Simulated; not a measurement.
This script for a single point of Rb₂HfF₆, space group P-3m1 with the program's Python interface holds a mistake.

The script, `run_scf.py`:
```python
'''Single point of Rb2HfF6.'''

from pathlib import Path

import dft as az
from ase import Atoms
import matplotlib.pyplot as plt
import numpy as np


def main() -> None:
    atoms = Atoms(
        ['Rb', 'Rb', 'Hf', 'F', 'F', 'F', 'F', 'F', 'F'],
        scaled_positions=[
            (1 / 3, 2 / 3, 0.691),
            (2 / 3, 1 / 3, 0.309),
            (0.0, 0.0, 0.0),
            (0.167, 0.833, 0.206),
            (0.167, 0.334, 0.206),
            (0.666, 0.833, 0.206),
            (0.833, 0.167, 0.794),
            (0.334, 0.167, 0.794),
            (0.833, 0.666, 0.794),
        ],
        cell=[
            (6.134, 0.0, 0.0),
            (-3.067, 5.3122, 0.0),
            (0.0, 0.0, 4.815),
        ],
        pbc=True,
    )
    cell = az.Crystal.from_ase(atoms)

    # functional, basis and sampling
    setup = (
        cell.calculation()
        .functional('pbesol')
        .basis(420)
        .kpoints(3, 3, 4)
        .occupations('fixed')
        .mixing('anderson', beta=1.9, ndim=2)
        .scf(max_iterations=50)
        .forces()
        .density_of_states(energy_step=0.05, method='tetrahedron')
        .density()
        .potential()
        .electron_localization_function()
        .output_files(volumetric_format='npy')
        .stress()
    )
    result = setup.run(threads=1)
    summary = result.report

    n_atoms = len(summary['lattice']['sites'])
    print('F =', round(summary['free_energy_ev'], 4), 'eV for', n_atoms, 'atoms')
    print('E(sigma -> 0) =', round(summary['energy_sigma0_ev'], 4), 'eV, TS =', round(summary['entropy_ts_ev'], 5), 'eV')
    print('closed by', summary['closed_by'], 'after', summary['n_iterations'], 'iterations')

    if result.unlabelled_reasons:
        print('not a label:', result.unlabelled_reasons)
    else:
        print(result.training_frame().splitlines()[0], 'atoms in the frame')

    dos = result.density_of_states()
    energy = np.asarray(dos.energies_ev) - dos.fermi_ev
    fig, ax = plt.subplots(figsize=(5, 3.2))
    for spin, channel in enumerate(dos.channels):
        ax.plot(energy, (-1) ** spin * np.asarray(channel.g_bin_mean_per_ev), lw=1)
    ax.axvline(0, color='k', ls=':')
    ax.set(xlim=(-6, 4), xlabel='E - E_F (eV)', ylabel='states/eV', title='Rb2HfF6')
    fig.tight_layout()
    fig.savefig('dos.png', dpi=100)
    print('states below E_F:', round(float(np.interp(0.0, energy, dos.spin_summed_integrated)), 3))

    folder = Path(result.write_results('fields'))
    for name in sorted(p.name for p in folder.glob('*.npy')):
        field = np.load(folder / name)
        print(f'{name:16s} {str(field.shape):16s} min {field.min():10.4f}  mean {field.mean():10.4f}  max {field.max():10.4f}')

    # pressure is a third of the trace
    stress = np.array(summary['stress_gpa'])
    print(f'pressure {np.trace(stress) / 3:.3f} GPa')
    print(np.round(stress, 3) + 0.0)


if __name__ == '__main__':
    main()
```

```console
$ python run_scf.py
Traceback (most recent call last):
  File "run_scf.py", line 87, in <module>
    main()
    ~~~~^^
  File "run_scf.py", line 51, in main
    result = setup.run(threads=1)
  ...
dft.RefusalError: invalid value for `scf.mixing.beta`: must be finite and in (0, 1]; got 1.9
$ echo $?
1
```
(Library frames cut from the traceback.)

Find the fault and give the corrected script.

The fault: the mixing step is too large. The cap on steps that the faulty run carried goes too. Mended:

```diff
--- before
+++ after
@@ -40,4 +40,2 @@
         .occupations('fixed')
-        .mixing('anderson', beta=1.9, ndim=2)
-        .scf(max_iterations=50)
         .forces()
```

After the fix:

```console
$ python run_scf.py
F = -26848.3944 eV for 9 atoms
E(sigma -> 0) = -26848.3944 eV, TS = 0.0 eV
closed by deck_thresholds after 7 iterations
9 atoms in the frame
states below E_F: 85.995
elf.npy          (45, 45, 36)     min     0.0031  mean     0.2884  max     0.8814
rho.npy          (45, 45, 36)     min     0.0096  mean     0.5481  max    35.5018
v_es.npy         (45, 45, 36)     min  -166.7702  mean     3.2454  max    11.5065
v_tot.npy        (45, 45, 36)     min  -191.4453  mean    -5.7964  max     7.8687
pressure -2.211 GPa
[[-3.258  0.     0.   ]
 [ 0.    -3.258  0.   ]
 [ 0.     0.    -0.115]]
```

Total energies depend on the potentials; only differences at equal settings carry meaning. A total without «per atom» is that of the cell as typed. Spin is left out of this run. Along an axis with an odd division the mesh misses the point at one half; a gap read on a finite mesh is an upper bound on this functional's gap. Semilocal gaps usually lie well under measured ones. The count of states below the Fermi level is interpolated on the energy grid. The Fermi level of a run with fixed occupations marks the highest occupied state on its mesh, not mid-gap. Pressure is positive in compression. The crystal has a gap of about 6.36 eV on the mesh; bins of finite width blur the band edges. Spin-orbit coupling, which matters for elements this heavy, is left out. Grid values close to the nuclei reflect the PAW or pseudopotential construction, not the all-electron fields. The structure is a deposited one; some such entries were measured under pressure or heat, so a shift against it needn't be the functional's error alone. The density of states is complete only as far up as bands were computed. Cost: roughly 2.2 core-seconds.

(Lines on the test bed's own set-up are left out of the output.)
